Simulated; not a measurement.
Crystal: RbAu.

```xyz
2
Lattice="4.0980 0.0000 0.0000 0.0000 4.0980 0.0000 0.0000 0.0000 4.0980" Properties=species:S:1:pos:R:3 pbc="T T T"
Au    0.0000    0.0000    0.0000
Rb    2.0490    2.0490    2.0490
```

| Item | Value |
| --- | --- |
| Program | unnamed code |
| Task | single point |
| Functional | PBEsol |
| Potentials or basis | all-electron LAPW, scalar-relativistic |
| Cutoff | 131 eV (chosen from the basis error) |
| Basis error allowed | 0.001 eV/atom |
| k mesh | 7 × 7 × 7 |
| Occupations | fermi-dirac, width 0.05 eV |
| Spin | no spin polarisation |

On this cell: pressure -0.8 GPa; largest force zero by symmetry; band gap on the k mesh 1.05 eV, indirect (least direct gap 2.31 eV).

The same run follows on a disturbed copy (atoms moved at random, drawn with an rms of 0.05 Å):

```
Au Rb
1.0
     4.09800    0.00000    0.00000
     0.00000    4.09800    0.00000
     0.00000    0.00000    4.09800
Au Rb
1 1
Direct
  0.00046 0.00091 0.99898
  0.49889 0.50200 0.49060
```

Q: What changes?

A: The energy moves by +0.3 meV/atom; pressure -0.8 GPa; largest force 0.033 eV/Å; band gap on the k mesh 1.05 eV, indirect (least direct gap 2.31 eV).

Forces in eV/Å, atoms in the order of the input:
```
Au  -0.006  0.004 -0.032
Rb   0.006 -0.004  0.032
```

Caveats: spin-orbit coupling is left out, which moves the levels of the heavy elements; an odd mesh through Γ misses points on the zone boundary, where band edges often lie.

Of two timed runs behind this (PBEsol single point; inputs of 2 atoms), the shorter needed 6.2 s of wall time and the longer 74 s, on one thread of Arm Neoverse V2. Launch command: `dft run input.yaml --threads 1 --pin off --max-ram 3072MiB --backend cpu --events-out ev --progress --plain --runs-dir out`. The hosts were shared with other jobs. The program was a development build.
